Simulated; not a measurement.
The calculation used an electronic-structure code, DFT PBE, scalar-relativistic, plane waves, PAW. Settings: cutoff 420 eV, Γ-centred meshes spaced at most about 0.3 Å⁻¹ (2π included), Gaussian smearing. No spin polarisation.

Temperature and zero-point effects are left out.

Compare these two cells of PdS2, each relaxed at this level.

A.

```
CELL_PARAMETERS angstrom
5.49199 0.00000 0.00000
0.00000 5.58559 0.00000
0.00000 0.00000 8.80613
ATOMIC_POSITIONS crystal
Pd 0.50000 0.00000 0.50000
Pd 0.00000 0.50000 0.50000
Pd 0.50000 0.50000 0.00000
Pd 0.00000 0.00000 0.00000
S 0.60527 0.11147 0.07138
S 0.10527 0.38853 0.92862
S 0.39473 0.61147 0.42862
S 0.89473 0.88853 0.57138
S 0.10527 0.11147 0.42862
S 0.60527 0.38853 0.57138
S 0.89473 0.61147 0.07138
S 0.39473 0.88853 0.92862
```

B.

```
CELL_PARAMETERS angstrom
3.55467 0.00000 0.00000
-1.77733 3.07843 0.00000
0.00000 0.00000 6.40597
ATOMIC_POSITIONS crystal
Pd 0.00000 0.00000 0.00000
S 0.33333 0.66667 0.19350
S 0.66667 0.33333 0.80650
```

Problem. Which form is favoured at zero pressure, and by what margin per atom?

Solution. A is lower, by 107 meV/atom. A has space group Pbca (No. 61), 22.5 Å³/atom and a gap of 0.73 eV on its mesh; B has the cadmium iodide type, space group P-3m1 (No. 164), 23.4 Å³/atom and a gap of 0.91 eV. Counting S atoms around Pd (those within 1.25 times the shortest such distance or 1.15 times the sum of covalent radii), A has Pd 4 and B has Pd 6. A holds S–S pairs (shortest 2.11 Å); in B the shortest S–S distance is 3.22 Å. In A, Pd has 4 S at 2.33–2.34 Å; around S lie 1 S at 2.11 Å and 2 Pd at 2.33–2.34 Å. In B, around Pd lie 6 S at 2.40 Å; S is surrounded by 3 Pd at 2.40 Å. Origin: A, reached from a Materials Project cell; B, invented.

No dispersion correction is applied, so the spacing and binding between layers, chains or molecules are poorly described (Pbca, P-3m1), and this can change margins and order among such cells. Kohn–Sham gaps at this level usually fall short of measured ones. Cells relaxed within their symmetry can be saddle points.
